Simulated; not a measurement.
Does a hole trap itself on S in LuCuS2?

Computed with a plane-wave PAW code (scalar-relativistic, PAW set soft_2): PBE+U (Cu 2.5 eV, S 5 eV), collinear spin, 420 eV cutoff, k-mesh 2×2×2.

The relaxed host crystal (Kohn–Sham gap 2.21 eV):

```cif
data_structure
_symmetry_space_group_name_H-M 'P 1'
_symmetry_Int_Tables_number 1
_cell_length_a 3.9145
_cell_length_b 3.9145
_cell_length_c 6.1439
_cell_angle_alpha 90.000
_cell_angle_beta 90.000
_cell_angle_gamma 120.000
_cell_volume 81.53
loop_
_atom_site_label
_atom_site_type_symbol
_atom_site_fract_x
_atom_site_fract_y
_atom_site_fract_z
_atom_site_occupancy
Cu1 Cu 0.66667 0.33333 0.40412 1
Lu1 Lu 0.33333 0.66667 0.99881 1
S1 S 0.66667 0.33333 0.77595 1
S2 S 0.00000 0.00000 0.26412 1
```

One electron is taken from a supercell of 32 atoms over a uniform background. One run starts the hole on one S atom with its shell distorted, the others start it spread over all S atoms.

| start | energy over the spread, relaxed state (eV) | moment on the S atom (μB) | largest moment elsewhere (μB) | mean distance to its nearest Cu (Å; 2.284 in the host) |
| --- | --- | --- | --- | --- |
| on one atom, shell distorted | 0.00 | 0.00 | 0.02 | 2.282 |
| spread, atoms relaxed | 0.00 | 0.00 | 0.02 | 2.279 |
| spread, atoms held | 0.02 | 0.00 | 0.02 | 2.284 |

The hole doesn't stay on the atom: the run that started there ends spread out, with the energy of the spread state.

Caveats: bands were filled unevenly over the k points at some point of the run; a moment set at the start was lost; open f or d shells may hold a state above the lowest; state may not be the lowest; the odd electron ends without a moment, so a state with one unpaired electron may lie lower; the spread carrier fills a band of a small cell, which overstates trapping; the result hangs on the U chosen (Cu d, S p shells); only this site and start were tried; the spread state lost its moment, which can raise its energy.

The run begun with the hole on sulfur finds no self-trapped state. It loses its local moment, and the nearest Cu–S distance returns to 2.282 Å, close to the host's 2.284 Å. Relaxing the spread state gains only 0.02 eV, so the lattice responds weakly to the delocalised charge.

The likely reason is the covalent character of the valence-band top. In copper(I) sulfides this edge usually consists of antibonding Cu 3d–S 3p states, and confining a hole to one sulfur would sacrifice the energy gained by delocalising over that network. Diffuse, polarisable S 3p orbitals also tend to favour spreading more than the compact 2p orbitals of oxides do.

The equal energies of the two relaxed runs are not a near-degeneracy between trapped and free holes, because both describe essentially the same spread state. They therefore give neither a trapping energy nor a barrier, and the result supports only the loss of the attempted sulfur-centred distortion, not the absence of every small polaron.

Time and hardware: 7 of the runs behind this took 4 s to 4.5 min of wall time each (median 19 s), on 8 threads of Intel Xeon 6975P-C (Granite Rapids). Among them: PBE+U cell relaxation (4 atoms), 9.8 s; PBE+U single point (2 runs, 32 atoms), 8 to 19 s each; PBE phonon run, 28 s; PBE+U relaxation (2 runs, 32 atoms), 47 s to 4.5 min each. Launch command: `dft run input.yaml --threads 8 --pin off --max-ram 14336MiB --backend cpu --events-out ev --progress --plain --runs-dir out`. The times give a sense of scale, and aren't a controlled comparison. The machines were shared with other jobs. The program was a development build.
